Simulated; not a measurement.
# In3Sb: symmetry broken, then relaxed

Level of theory: DFT LDA, scalar-relativistic, plane waves, PAW. The runs took a 420 eV cutoff, a Γ-centred 8×8×8 mesh and Gaussian smearing (0.15 eV). No spin polarisation. Energies are free energies at this smearing, counted from the undisturbed cell; pressure is positive in compression.

Reference structure (relaxed at this level; it needn't be the usual structure):

```
In Sb
1.0
     4.67348    0.00000    0.00000
     0.00000    4.67348    0.00000
     0.00000    0.00000    4.67348
In Sb
3 1
Direct
  0.50000 0.50000 0.00000
  0.50000 0.00000 0.50000
  0.00000 0.50000 0.50000
  0.00000 0.00000 0.00000
```

The atoms are displaced (Å, in the unstrained cell):

```tsv
atom	ux	uy	uz
In1	-0.042	-0.031	-0.053
In2	-0.042	-0.031	-0.053
In3	-0.042	-0.031	-0.053
Sb4	0.127	0.094	0.160
```

Cell and atoms are then relaxed.

Question: Does the relaxation return to the undisturbed structure?

Answer: No. It ends 2.4 meV/atom below it, nearly level but in another symmetry or volume. The disturbance itself cost 10.5 meV/atom. The final space group reads Cmm2 (tolerance 0.05 Å) and the volume changes by 0.09 %.

Final structure:

```xyz
4
Lattice="4.5684 -0.0285 0.0050 -0.0285 4.5223 0.0060 0.0050 0.0060 4.9455" Properties=species:S:1:pos:R:3 pbc="T T T"
In    2.2801    2.2572    4.8041
In    2.2509    4.5069    2.4714
In    4.5464    2.2305    2.4711
Sb    0.0124    0.0050    0.1664
```

The relaxation, step by step (energy from the first step; small jumps at an unchanged geometry come where the plane waves are selected anew for the new cell):

| step | ΔE (meV/atom) | largest force component (eV/Å) | pressure (GPa) |
| --- | --- | --- | --- |
| 1 | 0.0 | 0.250 | 0.45 |
| 2 | -10.1 | 0.012 | -0.31 |
| 3 | -10.4 | 0.008 | 0.04 |
| 4 | -10.7 | 0.007 | 0.07 |
| 5 | -10.8 | 0.011 | 0.02 |
| 6 | -11.0 | 0.018 | -0.14 |
| 7 | -11.9 | 0.023 | -0.13 |
| 8 | -12.3 | 0.038 | 0.33 |
| 9 | -12.3 | 0.057 | -0.29 |
| 10 | -12.1 | 0.094 | -0.22 |
| 11 | -12.9 | 0.007 | -0.01 |
| 12 | -12.9 | 0.007 | -0.01 |

Cost: 3 runs of about 18 core-minutes in all, on Arm Neoverse V2 (shared hosts).